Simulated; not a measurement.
**Sc: when does the gas leave?**

All numbers below come from DFT r2SCAN, scalar-relativistic, plane waves, PAW.

Settings: cutoff 500 eV, Γ-centred mesh 12×12×8 on the computed 2-atom cell, Gaussian smearing of 0.10 eV; no spin polarisation for the host; each changed cell takes a mesh and smearing chosen by its own gap and starts from the host's moments or customary ones, or runs without spin. Cells and atoms are relaxed to the nearest stationary point that keeps the symmetry of their start (forces under 0.02 to 0.04 eV/Å, stress under 0.1 to 0.2 GPa); energies are at zero smearing, without zero-point or thermal terms.

Relaxed start:

```cif
data_structure
_symmetry_space_group_name_H-M 'P 1'
_symmetry_Int_Tables_number 1
_cell_length_a 3.3292
_cell_length_b 3.3292
_cell_length_c 5.1853
_cell_angle_alpha 90.000
_cell_angle_beta 90.000
_cell_angle_gamma 120.000
_cell_volume 49.77
loop_
_atom_site_label
_atom_site_type_symbol
_atom_site_fract_x
_atom_site_fract_y
_atom_site_fract_z
_atom_site_occupancy
Sc1 Sc 0.33333 0.66667 0.25000 1
Sc2 Sc 0.66667 0.33333 0.75000 1
```

Energies to move one molecule from the solid into the gas, both solids relaxed (two H atoms make one H₂):

```tsv
case	gas	cell with it	cell without	host neighbours of H	ΔE (eV a molecule)	kJ/mol
1	H2	Sc2H2	Sc2	6	1.84	178
2	H2	Sc8H	Sc8	6	1.82	176
3	H2	Sc8H	Sc8	3	2.19	211
```

Question: Estimate the temperature at which the gas pressure reaches 1 bar, and the pressure at 298 K.

Answer: At equilibrium ln(p/1 bar) = ΔS/R − ΔH/RT, so T(1 bar) = ΔH/ΔS. Hydrogen in a solid keeps little entropy, so ΔS is near that of the gas, 130.7 J/(mol K) at 298 K and 1 bar. Taking ΔH ≈ ΔE:
```json
{"case": "1", "ΔS (J/(mol K))": "131", "T at 1 bar (K)": "1360", "log₁₀ p(298 K)/bar": "-24.3"}
{"case": "2", "ΔS (J/(mol K))": "131", "T at 1 bar (K)": "1340", "log₁₀ p(298 K)/bar": "-23.9"}
{"case": "3", "ΔS (J/(mol K))": "131", "T at 1 bar (K)": "1620", "log₁₀ p(298 K)/bar": "-30.2"}
```

All pressures lie under 1 bar, so under 1 bar of the gas it stays bound at room temperature; in open air the gas's partial pressure there decides. An error of 0.1 eV moves T by about 70 K and the pressure by a factor of 50. Zero-point energies, which shift ΔH by up to a few tenths of an eV per H₂ in either direction, are left out, and real hydrides release at plateaus between stable phases, not between these cells; dissolved H also has configurational entropy, so dilute cases have no single pressure.

On one kind of site the binding per H₂ is 1.82 eV dilute and 1.84 eV with all such sites filled: H atoms show no interaction beyond the noise of the meshes.

Cost: 5 runs of about 10 core-minutes in all, on Arm Neoverse V1 (shared hosts).